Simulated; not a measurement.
Runs of the program on EuMg2Sb2. It takes space group P-3m1 (No. 164, trigonal). The conventional cell has a = 4.695 Å, b = 4.695 Å, c = 7.724 Å, α = 90.00°, β = 90.00°, γ = 120.00°. Eu (site symmetry -3m) is surrounded by 6 Sb at 3.34 Å. Sb (site symmetry 3m) has 4 Mg at 2.86 to 2.92 Å as nearest neighbours. Mg (site symmetry 3m) is surrounded by 4 Sb at 2.86 to 2.92 Å.

```csv
task,level,cell,points for each segment of the path,gap on the mesh (eV),pressure (GPa),moment (μB),relaxed volume (Å³/atom),largest force (eV/Å)
relaxation of cell and atoms,revPBE,relaxed,-,-,0.0,7.00,30.56,0.01
band structure,revPBE,as given,14,none,1.5,7.00,-,(b)
relaxation of cell and atoms,PBE,relaxed,-,none,0.0,7.00,29.66,-
band structure,BLYP,as given,14,none,(a),7.00,-,0.02
```

Alike in all rows: potentials or basis built-in PAW; spin collinear, ferromagnetic start; k mesh 7 × 7 × 4; cutoff (eV) 420; smearing fermi-dirac 0.05 eV.

**Question.** Estimate the missing entries.

**Answer.** (a) 2.2; (b) 0.13.

Caveats: spin-orbit coupling is left out, which moves the levels of the heavy elements; a cell with one magnetic atom can't hold antiferromagnetic order, which such compounds often take; without U or exact exchange the f levels are misplaced, which can close gaps and shift moments and volumes; the PAW data sets come from PBE, with cores solved anew for the run's functional, which leaves a small shift of forces and pressure (some runs); the plane-wave basis is chosen anew once the cell has moved, so the energies of steps on either side of that aren't comparable (some runs).

A k mesh can miss the band edges, and the runs leave out spin-orbit coupling on Eu, Sb.

A gap of «none» marks a metal or a gap under the smearing width.

Wall times with 5 atoms in the input: BLYP band structure, 16 s; revPBE band structure, 17 s; revPBE cell relaxation, 20 s; PBE cell relaxation, 45 s. They ran on 2 threads of AMD EPYC 9R45 (Zen 5) or Intel Xeon Platinum 8488C (Sapphire Rapids). Launch command: `dft run input.yaml --threads 2 --pin off --max-ram 5632MiB --backend cpu --events-out ev --progress --plain --runs-dir out`. The times give a sense of scale, and aren't a controlled comparison. The hosts were shared, so the times are rough. The program was a development build.
